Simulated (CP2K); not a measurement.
Crystal: YN.

```
CELL_PARAMETERS angstrom
3.74483 0.00000 0.00000
1.87241 3.24312 0.00000
1.87241 1.08104 3.05764
ATOMIC_POSITIONS crystal
Y 0.00000 0.00000 0.00000
N 0.25000 0.25000 0.25000
```

The cell comes from a database or a generator and needn't be the stable form of this composition.

Base run:

```yaml
Program: CP2K 2026.2
Functional: RPBE
Potentials_or_basis: POTENTIAL_UZH Y GTH-PBE-q11, N GTH-PBE-q5; TZVP-MOLOPT-PBE-GTH basis
Density_cutoff: 6123 eV
k_mesh: 9 × 9 × 9
Occupations: gaussian, width 0.02 eV
Spin: no spin polarisation
```

Its results: band gap on the k mesh 2.24 eV, indirect (least direct gap 2.42 eV); pressure 1.2 GPa.

Problem. The run is repeated on the same cell with these changes: functional from RPBE to PBE; ngrids from 5 to 4. What comes out?

Solution. Band gap on the k mesh 2.12 eV, indirect (least direct gap 2.33 eV); pressure -0.7 GPa.

Caveats: an odd mesh through Γ misses points on the zone boundary, where band edges often lie; the basis of atomic orbitals isn't converged, which shifts pressures, moduli and gaps; the potentials were made for another functional, which shifts forces and pressure (some runs).

Wall time of the runs with 2 atoms in the input: RPBE single point, 80 s; PBE single point, 91 s. They ran on one thread of Arm Neoverse V2. Launch command: `OMP_NUM_THREADS=1 cp2k.psmp -i yn_scf.inp -o yn_scf.out`. Each time covers all that its run computed. The hosts were shared, so the times are rough.
